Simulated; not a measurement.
## Eu4Zn9Sb8 with hamiltonian.hubbard, scf.max_iter changed

Level of theory: PBE, collinear spin, scalar-relativistic; plane waves to 420 eV (PAW set soft_2), k-mesh 3×3×3. These are the settings of the reference run.

Cell:

```
cell
1.0
     0.0000    0.0000    7.4610
    -4.5547    7.8890    0.0000
    -4.5547   -7.8890    0.0000
Eu Sb Zn
4 8 9
Direct
  0.0011 0.9985 0.4998
  0.0010 0.4976 0.4998
  0.0001 0.9989 0.0000
  0.0015 0.4985 0.9998
  0.7331 0.8304 0.1682
  0.7330 0.3360 0.1689
  0.7338 0.8299 0.6629
  0.7413 0.3320 0.6676
  0.2696 0.1657 0.3359
  0.2606 0.6644 0.3332
  0.2692 0.1664 0.8313
  0.2693 0.6620 0.8312
  0.3533 0.8280 0.1685
  0.3533 0.3359 0.1689
  0.3549 0.8293 0.6614
  0.3684 0.3316 0.6661
  0.6497 0.1683 0.3389
  0.6332 0.6661 0.3334
  0.6483 0.1673 0.8315
  0.6494 0.6607 0.8308
  0.5020 0.9982 0.0008
```

The reference run of this cell is solved again as a single point with these keys changed:

| key | reference run | changed run |
| --- | --- | --- |
| hamiltonian.hubbard | not typed | {sites: [{species: Sb, l: g, u_eff: 30.0}]} |
| scf.max_iter | not typed | 100 |

Does this change matter?

It is refused before the calculation starts. Message: Error: YAML parse error: error: line 35 column 12: hamiltonian.hubbard: unknown variant `g`, expected one of `s`, `p`, `d`, `f`
  --> <input>:35:12
   |
33 | hamiltonian:
34 |   xc: pbe
35 |   hubbard: { sites: [{ species: Sb, l: g, u_eff: 30.0 }] }
   |            ^ hamiltonian.hubbard: unknown variant `g`, expected one of `s`, `p`, `d`, `f`
36 | scf:
37 |   occupations: { method: gaussian, width
